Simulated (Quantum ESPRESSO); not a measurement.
**Zr: equation of state with LDA**

The system is Zr.

```xyz
2
Lattice="3.2320 0.0000 0.0000 -1.6160 2.7990 0.0000 0.0000 0.0000 5.1470" Properties=species:S:1:pos:R:3 pbc="T T T"
Zr    1.6160    0.9330    3.8603
Zr    0.0000    1.8660    1.2868
```

```json
{
  "Program": "Quantum ESPRESSO 7.5",
  "Task": "equation of state",
  "Functional": "LDA",
  "Potentials or basis": "GBRV 1.5 LDA",
  "Cutoff": "612 eV",
  "Density cutoff": "4898 eV",
  "k mesh": "9 × 9 × 5",
  "Occupations": "fermi-dirac, width 0.05 eV",
  "Spin": "no spin polarisation",
  "Form of the LDA correlation": "PZ81",
  "Mixing beta": "0.5",
  "Most SCF iterations": "120",
  "SCF threshold": "4e-10 Ry"
}
```

```
Equilibrium volume                        : 21.84 Å³/atom (rough: see the caveat)
Bulk modulus at fixed shape and positions : 105 GPa (rough)
```

Energy against volume, from the lowest point:
```tsv
volume (Å³/atom)	energy (meV/atom)
21.884	0.00
22.350	3.79
22.815	13.48
23.281	28.55
23.746	48.53
24.212	72.94
24.678	101.50
```

All runs of the series together: 62 s on 2 threads of Arm Neoverse V2, on a shared host.

Caveat: the minimum lies near or beyond the end of the volumes run; the cell was scaled at fixed shape and fractional positions, which overstates the stiffness of a crystal with free parameters, most of all of layers and chains.
